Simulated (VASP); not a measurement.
Here is a VASP 6.6.1 calculation.

File POSCAR:

```
Bi2Te3
1.0
    4.3525385278      0.0000000000      0.0000000000
   -2.1762692639      3.7694089350      0.0000000000
    0.0000000000      0.0000000000     25.5530903300
  Te              Bi
     3     2
Direct
     1.0000000000000000    0.0000000000000000    0.3517519753404305
     0.6666666699999979    0.3333333300000021    0.5000000000000000
     0.3333333300000021    0.6666666699999979    0.6482480246595695
     0.3333333300000021    0.6666666699999979    0.4198727693627173
     0.0000000000000000    0.0000000000000000    0.5801272306372827
```

File INCAR.step1:

```
SYSTEM = Bi2Te3
  ALGO = Normal
  EDIFF = 1E-8
  EDIFFG = -0.002
  ENCUT = 600
  GGA = PE
  IBRION = 2
  ISIF = 2
  ISMEAR = 0
  IVDW = 12
  KPAR = 2
  LASPH = .True.
  LATTICE_CONSTRAINTS = .TRUE. .TRUE. .FALSE.
  LCHARG = .False.
  LREAL = .False.
  LWAVE = .False.
  NELM = 80
  NSW = 40
  PREC = Accurate
  SIGMA = 0.03
```

The input INCAR.step2:

```
SYSTEM = Bi2Te3
  ALGO = Normal
  EDIFF = 1E-8
  ENCUT = 600
  GGA = PE
  IBRION = 6
  ISIF = 2
  ISMEAR = 0
  IVDW = 12
  KPAR = 2
  LASPH = .True.
  LATTICE_CONSTRAINTS = .TRUE. .TRUE. .FALSE.
  LCHARG = .False.
  LREAL = .False.
  LWAVE = .False.
  NELM = 80
  NFREE = 2
  NSW = 1
  POTIM = 0.015
  PREC = Accurate
  SIGMA = 0.03
```

KPOINTS

```
k-points
0
Gamma
  9 9 1
  0 0 0
```

Potentials or basis: VASP PAW PBE potentials, release 64 (Te, Bi_d).

The run is started by

```console
$ cat potpaw_PBE.64/Te/POTCAR potpaw_PBE.64/Bi_d/POTCAR > POTCAR
$ cp INCAR.step1 INCAR
$ mpirun -np 2 vasp_std > vasp.out
$ cp CONTCAR POSCAR
$ cp INCAR.step2 INCAR
$ mpirun -np 2 vasp_std > vasp.out
```

What does it give for the highest phonon frequency at Γ, LO-TO splitting left out?

148 cm⁻¹.

What does it give for the dispersion energy per atom?

-0.357 eV.

Phonon frequencies in cm⁻¹ (negative: imaginary):
```
              q point                                       frequencies
(0.000, 0.000, 0.000)  0 0 0 38 38 55 76 76 101 101 107 107 117 146 148
```

Timing: the PBE+D3(BJ) phonon run behind this took 25 min of wall time on 2 MPI ranks of Intel Xeon 6975P-C (Granite Rapids). The host was shared with other jobs, which can slow a run.
